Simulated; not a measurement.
TiO2 with arsenic replacing O — gradients around a point defect

Defect: arsenic replacing O, cell charge -1, 48 atoms; a supercell of TiO2 (anatase type, I4_1/amd) built from an entry of the Crystallography Open Database (COD), with the ions relaxed around the defect (PBE).

Space group Imm2 (No. 44); a = 7.5684, b = 7.5684, c = 19.0292 Å.

```csv
site,Wyckoff,site symmetry,x,y,z
Ti1,2a,mm2,0.0000,0.0000,0.0003
Ti2,8e,1,0.7532,0.2448,0.7519
Ti4,2b,mm2,0.0000,0.5000,0.9991
Ti6,2b,mm2,0.5000,0.0000,0.9894
Ti7,2a,mm2,0.0000,0.0000,0.4986
Ti9,4c,.m.,0.7093,0.0000,0.1350
Ti10,4d,m..,0.5000,0.2546,0.8723
Ti12,4c,.m.,0.7475,0.5000,0.1253
Ti13,4d,m..,0.5000,0.7472,0.3765
As,2a,mm2,0.0000,0.0000,0.1263
O18,8e,1,0.7503,0.2530,0.8546
O20,2b,mm2,0.0000,0.5000,0.1052
O22,2b,mm2,0.5000,0.0000,0.0892
O23,2a,mm2,0.0000,0.0000,0.6012
O25,4c,.m.,0.7075,0.0000,0.2350
O26,4d,m..,0.5000,0.2540,0.9748
O28,4c,.m.,0.7788,0.5000,0.2316
O29,4d,m..,0.5000,0.7538,0.4781
O33,4c,.m.,0.7473,0.0000,0.0111
O34,4d,m..,0.5000,0.2726,0.7682
O36,4c,.m.,0.7505,0.5000,0.0211
O37,4d,m..,0.5000,0.7185,0.2720
O41,2a,mm2,0.0000,0.0000,0.3928
O42,8e,1,0.7179,0.2564,0.1494
O44,2b,mm2,0.0000,0.5000,0.3863
O46,2b,mm2,0.5000,0.0000,0.3938
O47,2a,mm2,0.0000,0.0000,0.8925
```

One atom of each set is listed; the run and its k-mesh use a cell of 48 atoms with edges of 10.92, 10.92, 10.92 Å.

All values are calculated (DFT, PBE, plane waves and PAW, scalar-relativistic, 420 eV cutoff, Γ-centred 4×4×4 k-points, Fermi–Dirac smearing 0.01 eV, cell charge -1), not measured.

C_Q = eQV_zz/h, which is 24.18 MHz for Q = 1 b and V_zz = 10²¹ V/m²; η = (V_xx − V_yy)/V_zz.

Moments used: Q(75As) = 311.0 mb; Q(47Ti) = 302.0 mb; Q(17O) = -25.58 mb.

The last gradient column comes from a run on the pure host: its own cell of 6 atoms at the same lattice, PBE, 12×12×12 k-points, ions relaxed with PBE. Small differences can come from the two k-meshes. Its pressure is 5 GPa.

Task: List the sites by distance from the defect with their parameters.

Result: The run is not spin-polarised.

```csv
site,atoms alike,distance (Å),to the next image (Å),V_zz (10²¹ V/m²),η,C_Q (MHz),V_zz (η) in the pure host
As,1,0.00,7.57,19.59,0.23,147,O 1.85 (0.50)
Ti9,2,2.21,5.37,-8.35,0.72,-61.0,1.23 (0.00)
Ti1,1,2.40,7.94,-4.39,0.38,-32.1,1.23 (0.00)
O33,2,2.91,6.07,-1.53,0.78,0.949,1.85 (0.50)
O42,4,2.92,5.79,1.99,0.56,-1.23,1.85 (0.50)
O25,2,3.03,5.74,2.43,0.50,-1.50,1.85 (0.50)
O34,2,3.20,6.44,-1.86,0.85,1.15,1.85 (0.50)
O29,2,3.41,6.31,1.80,0.41,-1.11,1.85 (0.50)
Ti2,4,3.62,6.42,1.89,0.35,13.8,1.23 (0.00)
O20,1,3.81,3.81,1.82,0.30,-1.13,1.85 (0.50)
O22,1,3.85,3.85,-0.53,0.83,0.327,1.85 (0.50)
Ti12,2,4.24,4.24,2.80,0.20,20.4,1.23 (0.00)
Ti7,1,5.88,5.88,-1.62,0.15,-11.8,1.23 (0.00)
O44,1,5.93,5.93,2.44,0.76,-1.51,1.85 (0.50)
```

The nearest sites are listed, then the nearest (where missing) and the farthest of each element: 14 of 27 sites, with |V_zz| up to 2.84 on the others.

Against the pure host, among the host's own atoms, the gradient tensor moves most on Ti9 at 2.21 Å, by 8.13 along its most changed direction (V_zz from 1.23 to -8.35, now along another axis); on O44, the farthest listed (5.93 Å), it moves by 0.75. On Ti9, Ti1, O33, O34, Ti2, O22 and Ti7 the largest value lies along another axis than in the host, so the two V_zz can't be compared directly.

The impurity has 3 Ti at 2.21–2.40 Å. It stands 0.4 Å off the host's site.

The defect repeats with the cell of 48 atoms, so it feels its images. O20, O22, Ti12, Ti7 and O44 lie about as near to a second image as to the first, so V_zz and η there (zeros too) aren't those beside a lone defect. The relaxation keeps the site symmetry mm2 of the start, so the impurity can move only along its axis; a start off the site could end lower. The gap on the mesh is only 0.23 eV, so the electronic state itself may be unsound. A uniform background compensates the cell's charge. With a gap of 0.2 eV on this mesh, small gradients can still move by 0.1 × 10²¹ V/m² or more as the k-mesh gets denser. The cell keeps the host's lattice, and with the defect in it the PBE pressure is 9 GPa (in a charged cell this depends on the convention for the mean potential).

Run times: of two timed runs behind this (inputs of 6 to 48 atoms), the shorter took 45 s of wall time and the longer 3.1 min, on 1 to 4 threads of AMD EPYC 9R45 (Zen 5) or Arm Neoverse V1. Launch command of the longer: `dft run input.yaml --threads 4 --pin off --max-ram 8192MiB --backend cpu --events-out ev --progress --plain --runs-dir out`. The machines were shared, and the program was a development build.
